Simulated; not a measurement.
# As: the effect of target pressure

Crystal: As.

```
CELL_PARAMETERS angstrom
2.70368 0.00000 0.00000
0.00000 2.70368 0.00000
0.00000 0.00000 2.70368
ATOMIC_POSITIONS crystal
As 0.50000 0.50000 0.50000
```

This isn't the form of As at room conditions, which is rhombohedral.

Alike in all runs:

```yaml
Program: an electronic-structure code
Task: relaxation of cell and atoms
Functional: PBEsol
Potentials_or_basis: built-in PAW
Cutoff: "420 eV (not typed: the program's choice for these potentials)"
k_mesh: 10 × 10 × 10
Occupations: fermi-dirac, width 0.05 eV
Spin: no spin polarisation
```

Each run relaxes the cell or the atoms first.

Problem. One run gave: relaxed volume 17.76 Å³/atom. Which target pressure did it use?
A. 20 GPa
B. 2 GPa
C. 30 GPa
D. 0 GPa
E. 10 GPa

Solution. E.

| target pressure | relaxed volume (Å³/atom) |
| --- | --- |
| 0 GPa | 19.42 |
| 2 GPa | 19.01 |
| 5 GPa | 18.49 |
| 10 GPa | 17.76 |
| 20 GPa | 16.63 |
| 30 GPa | 15.71 |

Caveats: the plane-wave basis is chosen anew once the cell has moved, so the energies of steps on either side of that aren't comparable; the PAW data sets come from PBE, with cores solved anew for the run's functional, which leaves a small shift of forces and pressure; the volume moved by over 15 % (some runs).

Time and hardware: 6 timed runs behind this (PBEsol cell relaxation) took 2.4 to 3.5 s of wall time each (median 2.9 s), on 2 threads of Arm Neoverse V1. Launch command: `dft run input.yaml --threads 2 --pin off --max-ram 5632MiB --backend cpu --events-out ev --progress --plain --runs-dir out`. The hosts were shared with other jobs. The program was a development build.
